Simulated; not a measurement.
Two inputs for K2CO3

Cell: a structure deposited in the COD, its atoms then relaxed with PBE in this cell.

Space group C2/c (No. 15); a = 5.6750, b = 9.9200, c = 7.0180 Å, β = 96.80°.

| site | Wyckoff | site symmetry | x | y | z |
| --- | --- | --- | --- | --- | --- |
| K1 | 4e | 2 | 0.5000 | 0.8346 | 0.7500 |
| K3 | 4a | -1 | 0.0000 | 0.0000 | 0.0000 |
| C | 4e | 2 | 0.5000 | 0.8329 | 0.2500 |
| O7 | 4e | 2 | 0.5000 | 0.7019 | 0.2500 |
| O9 | 8f | 1 | 0.6830 | 0.8982 | 0.2027 |

One atom of each set is listed; the run and its k-mesh use a cell of 12 atoms with edges of 5.71, 5.71, 7.02 Å.

Reference run. The numbers come from a DFT calculation (PBE, plane waves and PAW, scalar-relativistic, 420 eV cutoff, Γ-centred 5×5×3 k-points, Fermi–Dirac smearing 0.02 eV).

**Question.** The input is changed as follows: `accuracy`: not typed → medium; `basis.ecutrho_ratio`: not typed → 12. What happens to V_zz (10²¹ V/m²) and η?

**Answer.** 

| site | V_zz reference | η reference | V_zz changed | η changed |
| --- | --- | --- | --- | --- |
| K1 | 3.57 | 0.08 | 3.57 | 0.08 |
| K3 | 1.45 | 0.56 | 1.45 | 0.56 |
| C | 2.63 | 0.00 | 2.62 | 0.00 |
| O7 | -11.88 | 0.96 | -11.88 | 0.96 |
| O9 | -11.83 | 0.97 | -11.83 | 0.97 |

No V_zz moves by more than 0.01.

Of two timed runs behind this (inputs of 12 atoms), the shorter needed 23 s of wall time and the longer 93 s, on one thread of Arm Neoverse V1. Launch command: `dft run input.yaml --threads 1 --pin off --max-ram 3072MiB --backend cpu --events-out ev --progress --plain --runs-dir out`. The hosts were shared, so the times are rough. The program was a development build.
